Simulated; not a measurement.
A series in volume scale on TaN

Periodic Kohn-Sham DFT of a crystal at fixed atoms, scaled to volume_scale times the given cell; pressure positive in compression, energy less spherical unpolarised free atoms, largest_vzz the field gradient of largest size among the nuclei. The results are calculated, by an electronic-structure code.

The cell before it is scaled or strained (space group P6/mmm, No. 191):
```
CELL_PARAMETERS angstrom
5.18500 0.00000 0.00000
-2.59250 4.49030 0.00000
0.00000 0.00000 2.90800
ATOMIC_POSITIONS crystal
Ta 0.00000 0.00000 0.00000
Ta 0.33333 0.66667 0.50000
Ta 0.66667 0.33333 0.50000
N 0.50000 0.00000 0.00000
N 0.50000 0.50000 0.00000
N 0.00000 0.50000 0.00000
```

Settings of every row: method all-electron PAW; functional PBE; relativity scalar; k mesh 5x5x8; filling fermi-dirac; smearing width 0.03 eV; nucleus gaussian.

Atom start moment: 0 on all atoms.

Limits: field gradient without spin-orbit coupling on heavy atoms; no gap: field gradients move with the k mesh; no spin-orbit coupling on heavy atoms.

| row | volume scale | V (Å³/atom) | pressure (GPa) | largest V_zz (1e21 V/m^2) |
| --- | --- | --- | --- | --- |
| 1 | 0.94 | 10.607 | 34.348 | -46.903 |
| 2 | 0.96 | 10.833 | 25.535 | -46.815 |
| 3 | 0.98 | 11.058 | 17.58 | -46.666 |
| 4 | 0.99 | 11.171 | 13.898 | -46.57 |
| 5 | 1 | 11.284 | 10.399 | -46.464 |
| 6 | 1.01 | 11.397 | ? | ? |
| 7 | 1.02 | 11.51 | 3.915 | -46.237 |
| 8 | 1.04 | 11.735 | -1.94 | -45.955 |
| 9 | 1.06 | 11.961 | -7.226 | -45.653 |

Question: what pressure and largest V_zz should row 6 give?

Worked fit of pressure. Take u = (V_r/V)^(2/3) − 1 with V_r = 11.227 Å³ an atom, which is twice the finite (Eulerian) strain; such expansions in the strain, on which the Birch-Murnaghan equation of state is built, carry the rest volume and the bulk modulus. The shown rows have u = 0.0386, 0.0241, 0.01016, 0.00334, -0.00337, -0.01646, -0.02907, -0.04134. Least squares give pressure = 12.1441 + 523.471 × u + 1335.47 × u² GPa; a straight line predicts inner rows, each left out in turn, worse (root mean square 0.69 against 0.018 GPa). The rows lie off it by 0.008, 0.000, -0.020, -0.009, 0.004, 0.025, 0.005, -0.012 (root mean square 0.013 GPa). The pressure vanishes at u = -0.0248, or V = 11.66 Å³ an atom, and there the bulk modulus at fixed shape and fractions is B = −V dP/dV = (2/3)(1 + u) dP/du = 297 GPa. Letting shape and atoms relax would as a rule lower it, by much in layered, chain or molecular crystals. The withheld row has u = -0.00997, so the fit gives 12.1441 + 523.471 × (-0.00997) + 1335.47 × (-0.00997)² = 7.058 GPa.

The calculation gave 7.075 GPa. The fit lies 0.017 GPa (0.041 % of the column's range) below it; its largest miss of a shown row is 0.025 GPa.

Worked fit of largest V_zz. Take t = volume scale − 1. The shown rows have t = -0.06, -0.04, -0.02, -0.01, 0, 0.02, 0.04, 0.06. Least squares give largest V_zz = −46.4698 + 10.534 × t + 53.15 × t² 1e21 V/m^2; a straight line predicts inner rows, each left out in turn, worse (root mean square 0.061 against 0.0083 1e21 V/m^2). The rows lie off it by 0.008, -0.009, -0.007, 0.000, 0.006, 0.001, 0.008, -0.007 (root mean square 0.0066 1e21 V/m^2). The withheld row has t = 0.01, so the fit gives −46.4698 + 10.534 × (0.01) + 53.15 × (0.01)² = -46.359 1e21 V/m^2.

The calculation gave -46.362 1e21 V/m^2. The fit lies 0.003 1e21 V/m^2 (0.24 % of the column's range) above it; its largest miss of a shown row is 0.009 1e21 V/m^2.

Timing: 9 timed runs behind this (inputs of 6 atoms) took 17 to 48 s of wall time each (median 21 s), on 2 threads of Arm Neoverse V2 or Intel Xeon at 2.6 GHz (Ice Lake). Launch command: `dft run input.yaml --threads 2 --pin off --max-ram 6144MiB --backend cpu --events-out ev --progress --plain --runs-dir out`. The hosts were shared, and the program was a development build.
